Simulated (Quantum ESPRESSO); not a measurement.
# HgPt (P4/mmm) in Quantum ESPRESSO: convergence with k mesh

Aim: find how far k mesh must go before the results for HgPt settle, at PBE. This setting moves, with any that are tied to it; all else stays.

All numbers are computed with Quantum ESPRESSO 7.5; they aren't measurements. Logs are shortened: lines on timing, memory, paths and dates and some standing lists are left out, and cuts for length are marked.

**1. The structure**

Symmetry: P4/mmm, No. 123, tetragonal system. Conventional cell: a = 2.971 Å, b = 2.971 Å, c = 3.825 Å, α = 90.00°, β = 90.00°, γ = 90.00°. Hg (site symmetry 4/mmm) is surrounded by 8 Pt at 2.84 Å and 4 Hg at 2.97 Å. Pt (site symmetry 4/mmm) is surrounded by 8 Hg at 2.84 Å and 4 Pt at 2.97 Å.

**2. With k mesh 1 × 1 × 1**

pw.in reads:

```
&CONTROL
  calculation = 'scf'
  prefix = 'pwscf'
  outdir = './tmp'
  pseudo_dir = './pseudo'
  tprnfor = .true.
  tstress = .true.
  disk_io = 'nowf'
/
&SYSTEM
  ibrav = 0
  nat = 2
  ntyp = 2
  ecutwfc = 36
  ecutrho = 216
  nbnd = 18
  occupations = 'smearing'
  smearing = 'fd'
  degauss = 0.00367493
/
&ELECTRONS
  conv_thr = 4d-10
  electron_maxstep = 120
  mixing_beta = 0.5
/
ATOMIC_SPECIES
Hg   200.5920 Hg.GGA_PBE-JTH.UPF
Pt   195.0840 Pt.GGA_PBE-JTH.UPF
CELL_PARAMETERS angstrom
   2.9710000000    0.0000000000    0.0000000000
   0.0000000000    2.9710000000    0.0000000000
   0.0000000000    0.0000000000    3.8250000000
ATOMIC_POSITIONS crystal
Hg     0.0000000000    0.0000000000    0.0000000000
Pt     0.5000000000    0.5000000000    0.5000000000
K_POINTS automatic
1 1 1 0 0 0
```

Potentials or basis: JTH 2.0 PBE.

Started as:

```console
OMP_NUM_THREADS=1 pw.x -in pw.in > pw.out
```

pw.out:

```text
This program is part of the open-source Quantum ESPRESSO suite
     for quantum simulation of materials; please cite
         "P. Giannozzi et al., J. Phys.:Condens. Matter 21 395502 (2009);
         "P. Giannozzi et al., J. Phys.:Condens. Matter 29 465901 (2017);
         "P. Giannozzi et al., J. Chem. Phys. 152 154105 (2020);
     in publications or presentations arising from this work. More details at

     file Hg.GGA_PBE-JTH.UPF: wavefunction(s)  6S 0S 6P 0P 5D 0D renormalized
     file Pt.GGA_PBE-JTH.UPF: wavefunction(s)  6S 0S 6P 0P 5D 0D renormalized
     Message from routine setup:
     using ibrav=0 with symmetry is DISCOURAGED, use correct ibrav instead

     G-vector sticks info
     --------------------
     sticks:   dense  smooth     PW     G-vecs:    dense   smooth      PW
     Sum         545     357     89                12225     6687     837

     Using Slab Decomposition

     bravais-lattice index     =            0
     lattice parameter (alat)  =       5.6144  a.u.
     unit-cell volume          =     227.8418 (a.u.)^3
     number of atoms/cell      =            2
     number of atomic types    =            2
     number of electrons       =        22.00
     number of Kohn-Sham states=           18
     kinetic-energy cutoff     =      36.0000  Ry
     charge density cutoff     =     216.0000  Ry
     scf convergence threshold =      4.0E-10
     mixing beta               =       0.5000
     number of iterations used =            8  plain     mixing
     Exchange-correlation= SLA PW PBX PBC
                           (   1   4   3   4   0   0   0)

     celldm(1)=   5.614376  celldm(2)=   0.000000  celldm(3)=   0.000000
     celldm(4)=   0.000000  celldm(5)=   0.000000  celldm(6)=   0.000000

     crystal axes: (cart. coord. in units of alat)
               a(1) = (   1.000000   0.000000   0.000000 )
               a(2) = (   0.000000   1.000000   0.000000 )
[... 44 lines left out ...]
         1        Hg     tau(   1) = (   0.0000000   0.0000000   0.0000000  )
         2        Pt     tau(   2) = (   0.5000000   0.5000000   0.6437227  )

     number of k points=     1  Fermi-Dirac smearing, width (Ry)=  0.0037
                       cart. coord. in units 2pi/alat
        k(    1) = (   0.0000000   0.0000000   0.0000000), wk =   2.0000000

     Dense  grid:    12225 G-vectors     FFT dimensions: (  27,  27,  36)

     Smooth grid:     6687 G-vectors     FFT dimensions: (  24,  24,  27)

     Initial potential from superposition of free atoms

     starting charge      21.9997, renormalised to      22.0000
     Starting wfcs are   36 randomized atomic wfcs

     Self-consistent Calculation

     iteration #  1     ecut=    36.00 Ry     beta= 0.50
     Davidson diagonalization with overlap
     ethr =  1.00E-02,  avg # of iterations =  7.0

     total energy              =   -1552.31390819 Ry
     estimated scf accuracy    <       0.34324588 Ry
[... 47 lines left out ...]
     total energy              =   -1552.43461162 Ry
     estimated scf accuracy    <       0.00001154 Ry

     iteration #  9     ecut=    36.00 Ry     beta= 0.50
     Davidson diagonalization with overlap
     c_bands:  1 eigenvalues not converged
     ethr =  5.25E-08,  avg # of iterations = 20.0

     total energy              =   -1552.43507438 Ry
     estimated scf accuracy    <       0.00004981 Ry

     iteration # 10     ecut=    36.00 Ry     beta= 0.50
     Davidson diagonalization with overlap
     ethr =  5.25E-08,  avg # of iterations = 13.0
[... 74 lines left out ...]
     iteration # 21     ecut=    36.00 Ry     beta= 0.50
     Davidson diagonalization with overlap
     ethr =  3.35E-11,  avg # of iterations =  1.0

     End of self-consistent calculation

          k = 0.0000 0.0000 0.0000 (   837 PWs)   bands (ev):

     6.0257   7.6002   8.0914   9.5181   9.5181  10.0222  14.9278  15.1496
    17.6005  17.6005  18.3549  18.5455  24.1009  25.2887  25.2887  31.8150
    32.8340  35.0029

     the Fermi energy is    18.4502 ev

!    total energy              =   -1552.43505999 Ry
     total all-electron energy =     -1552.435060 Ry
     estimated scf accuracy    <          1.3E-10 Ry
     smearing contrib. (-TS)   =      -0.00566508 Ry
     internal energy E=F+TS    =   -1552.42939492 Ry

     The total energy is F=E-TS. E is the sum of the following terms:
     one-electron contribution =      25.12919563 Ry
     hartree contribution      =      16.11449027 Ry
     xc contribution           =     -22.74346076 Ry
     ewald contribution        =    -144.80017013 Ry
     one-center paw contrib.   =   -1426.12944993 Ry

     convergence has been achieved in  21 iterations

     Forces acting on atoms (cartesian axes, Ry/au):

     atom    1 type  1   force =     0.00000000    0.00000000    0.00000000
     atom    2 type  2   force =     0.00000000    0.00000000    0.00000000

     Total force =     0.000000     Total SCF correction =     0.000000

     Computing stress (Cartesian axis) and pressure

          total   stress  (Ry/bohr**3)                   (kbar)     P=      283.73
   0.00101975   0.00000000   0.00000000          150.01        0.00        0.00
   0.00000000   0.00101975   0.00000000            0.00      150.01        0.00
   0.00000000   0.00000000   0.00374675            0.00        0.00      551.17

=------------------------------------------------------------------------------=
   JOB DONE.
=------------------------------------------------------------------------------=
```

It took 7 s on 1 thread of AMD EPYC 9B45 (Zen 5), shared host; peak memory 0.08 GiB.

What came out:

```yaml
Free_energy: -21121.9550 eV
Pressure: 28.4 GPa
```

**3. With k mesh 3 × 3 × 2**

Edit pw.in of step 2 so:

```diff
@@ -36,2 +36,2 @@
 K_POINTS automatic
-1 1 1 0 0 0
+3 3 2 0 0 0
```

Potentials or basis: JTH 2.0 PBE.

Started as:

```console
OMP_NUM_THREADS=1 pw.x -in pw.in > pw.out
```

It took 5.3 s on 1 thread of AMD EPYC 9B45 (Zen 5), shared host; peak memory 0.08 GiB.

Results:

```yaml
Free_energy: -21119.8025 eV
Pressure: 10.4 GPa
Band_gap_on_the_k_mesh: none (metal or under the smearing width)
```

**4. With k mesh 4 × 4 × 3**

Edit pw.in of step 3 so:

```diff
@@ -36,2 +36,2 @@
 K_POINTS automatic
-3 3 2 0 0 0
+4 4 3 0 0 0
```

Started as:

```console
OMP_NUM_THREADS=1 pw.x -in pw.in > pw.out
```

Wall time 5.4 s (1 thread of AMD EPYC 9B45 (Zen 5), shared host); peak memory 0.08 GiB.

What came out:

```yaml
Free_energy: -21119.5339 eV
Pressure: 12.5 GPa
Band_gap_on_the_k_mesh: none (metal or under the smearing width)
```

**5. With k mesh 5 × 5 × 4**

Edit pw.in of step 4 so:

```diff
@@ -36,2 +36,2 @@
 K_POINTS automatic
-4 4 3 0 0 0
+5 5 4 0 0 0
```

Started as:

```console
OMP_NUM_THREADS=1 pw.x -in pw.in > pw.out
```

Run time: 7 s. Hardware: 1 thread of AMD EPYC 9B45 (Zen 5), shared host; peak memory 0.08 GiB.

What came out:

```yaml
Free_energy: -21119.6160 eV
Pressure: 12.4 GPa
Band_gap_on_the_k_mesh: none (metal or under the smearing width)
```

**6. With k mesh 7 × 7 × 5**

Edit pw.in of step 5 so:

```diff
@@ -36,2 +36,2 @@
 K_POINTS automatic
-5 5 4 0 0 0
+7 7 5 0 0 0
```

Potentials or basis: JTH 2.0 PBE.

Started as:

```console
OMP_NUM_THREADS=1 pw.x -in pw.in > pw.out
```

Run time: 8.3 s. Hardware: 1 thread of AMD EPYC 9B45 (Zen 5), shared host; peak memory 0.08 GiB.

Results (log left out):

| Property | Result |
| --- | --- |
| Free energy | -21119.6078 eV |
| Pressure | 12.4 GPa |
| Band gap on the k mesh | none (metal or under the smearing width) |

**7. With k mesh 8 × 8 × 6**

Edit pw.in of step 6 so:

```diff
@@ -36,2 +36,2 @@
 K_POINTS automatic
-7 7 5 0 0 0
+8 8 6 0 0 0
```

Started as:

```console
OMP_NUM_THREADS=1 pw.x -in pw.in > pw.out
```

It took 12 s on 1 thread of AMD EPYC 9B45 (Zen 5), shared host; peak memory 0.09 GiB.

Results (log left out):

```
Free energy            : -21119.6143 eV
Pressure               : 12.5 GPa
Band gap on the k mesh : none (metal or under the smearing width)
```

**8. With k mesh 9 × 9 × 7**

Edit pw.in of step 7 so:

```diff
@@ -36,2 +36,2 @@
 K_POINTS automatic
-8 8 6 0 0 0
+9 9 7 0 0 0
```

Started as:

```console
OMP_NUM_THREADS=1 pw.x -in pw.in > pw.out
```

Wall time 12 s (1 thread of AMD EPYC 9B45 (Zen 5), shared host); peak memory 0.09 GiB.

Results (log left out):

| Property | Result |
| --- | --- |
| Free energy | -21119.6096 eV |
| Pressure | 12.5 GPa |
| Band gap on the k mesh | none (metal or under the smearing width) |

**9. With k mesh 11 × 11 × 8**

Edit pw.in of step 8 so:

```diff
@@ -36,2 +36,2 @@
 K_POINTS automatic
-9 9 7 0 0 0
+11 11 8 0 0 0
```

Potentials or basis: JTH 2.0 PBE.

Started as:

```console
OMP_NUM_THREADS=1 pw.x -in pw.in > pw.out
```

It took 18 s on 1 thread of AMD EPYC 9B45 (Zen 5), shared host; peak memory 0.1 GiB.

It converged, with:

| Quantity | Value |
| --- | --- |
| Free energy | -21119.6041 eV |
| Pressure | 12.6 GPa |
| Band gap on the k mesh | none (metal or under the smearing width) |

**10. With k mesh 13 × 13 × 10**

Edit pw.in of step 9 so:

```diff
@@ -36,2 +36,2 @@
 K_POINTS automatic
-11 11 8 0 0 0
+13 13 10 0 0 0
```

Started as:

```console
OMP_NUM_THREADS=1 pw.x -in pw.in > pw.out
```

Wall time 25 s (1 thread of AMD EPYC 9B45 (Zen 5), shared host); peak memory 0.11 GiB.

It converged, with:

```
Free energy            : -21119.6059 eV
Pressure               : 12.5 GPa
Band gap on the k mesh : none (metal or under the smearing width)
```

**11. Summary**

| k mesh | energy less the tightest run, at zero smearing (meV/atom) | pressure (GPa) | SCF cycles | CPU time (s) | peak memory (GiB) |
| --- | --- | --- | --- | --- | --- |
| 1 × 1 × 1 | -1156.24 | 28.37 | 21 | 7 | 0.08 |
| 3 × 3 × 2 | -97.08 | 10.38 | 12 | 5.3 | 0.08 |
| 4 × 4 × 3 | 38.81 | 12.55 | 10 | 5.4 | 0.08 |
| 5 × 5 × 4 | -3.24 | 12.42 | 12 | 7 | 0.08 |
| 7 × 7 × 5 | -1.10 | 12.41 | 12 | 8.3 | 0.08 |
| 8 × 8 × 6 | -4.22 | 12.46 | 12 | 12 | 0.09 |
| 9 × 9 × 7 | -1.59 | 12.52 | 12 | 12 | 0.09 |
| 11 × 11 × 8 | 1.12 | 12.56 | 12 | 18 | 0.1 |
| 13 × 13 × 10 | 0.00 | 12.52 | 12 | 25 | 0.11 |

Against the tightest run, the pressure stays within 0.1 GPa from 8 × 8 × 6 on. Not settled before the last step: the energy (to 1 meV/atom). Meshes of other sizes hit other points, so gaps and Fermi surfaces needn't settle smoothly. The tightest run that finished is the yardstick and may itself not be fully converged.

Caveats: the cutoff is low for these files, which shifts pressure and relaxed volume.
